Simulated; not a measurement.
Runs of the program on ZrC. The structure is hexagonal, space group P6_3/mmc (No. 194). The conventional cell has a = 3.391 Å, b = 3.391 Å, c = 5.290 Å, α = 90.00°, β = 90.00°, γ = 120.00°. Around Zr (site symmetry -6m2) lie 6 C at 2.36 Å. Around C (site symmetry -3m) lie 6 Zr at 2.36 Å and 2 C at 2.65 Å. The cell comes from a database or a generator and needn't be the stable form of this composition.

| task | level | potentials or basis | k mesh | cutoff (eV) | smearing | basis error allowed | mesh quality | gap on the mesh (eV) | pressure (GPa) |
| --- | --- | --- | --- | --- | --- | --- | --- | --- | --- |
| band structure | r2SCAN | all-electron LAPW, scalar-relativistic | 9 × 9 × 5 | 235 | fermi-dirac 0.05 eV | 0.002 eV/atom | not flagged | - | -2.2 |
| density of states | PBEsol | all-electron PAW datasets made for the crystal | 9 × 9 × 5 | 280 | fermi-dirac 0.05 eV | - | not flagged | none | -7.8 |
| band structure | LDA | all-electron LAPW, scalar-relativistic | 9 × 9 × 5 | 234 | fermi-dirac 0.05 eV | 0.002 eV/atom | not flagged | - | (a) |
| phonons | PBEsol | all-electron LAPW, scalar-relativistic | 9 × 9 × 5 | 248 | fermi-dirac 0.05 eV | 0.002 eV/atom | not flagged | none | - |
| single point | PBEsol | all-electron LAPW, scalar-relativistic | 5 × 5 × 3 | 235 | fermi-dirac 0.03 eV | 0.002 eV/atom | coarse | none | -7.8 |
| band structure | PBEsol | all-electron LAPW, scalar-relativistic | 9 × 9 × 5 | 235 | fermi-dirac 0.05 eV | 0.002 eV/atom | not flagged | - | -7.8 |

Alike in all rows: no spin polarisation; cell as given.

**Question.** Estimate the missing entries.

**Answer.** (a) -11.7.

Caveats: some runs use coarse meshes; the program warned that the printed levels may be off, so bands, gaps and densities of states are rough (some runs); a metal's response needs a denser mesh (some runs); the k mesh is thin for a metal, which can move the energy by tens of meV per atom (some runs).

A k mesh can miss the band edges, and the runs leave out spin-orbit coupling on Zr.

A gap of «none» marks a metal or a gap under the smearing width.

The runs don't all hold the same shells in valence.

Time and hardware: 6 timed runs behind this needed 3.6 s to 2.5 min of wall time each (median 12 s), on 2 threads of Arm Neoverse V1 or Arm Neoverse V2. Among them: PBEsol single point (4 atoms), 3.6 s; PBEsol band structure (4 atoms), 12 s; LDA band structure (4 atoms), 12 s; r2SCAN band structure (4 atoms), 15 s; PBEsol phonon run, 2.5 min. Launch command: `dft run input.yaml --threads 2 --pin off --max-ram 8192MiB --backend cpu --events-out ev --progress --plain --runs-dir out`. The times give a sense of scale, and aren't a controlled comparison. The hosts were shared, so the times are rough. The program was a development build.
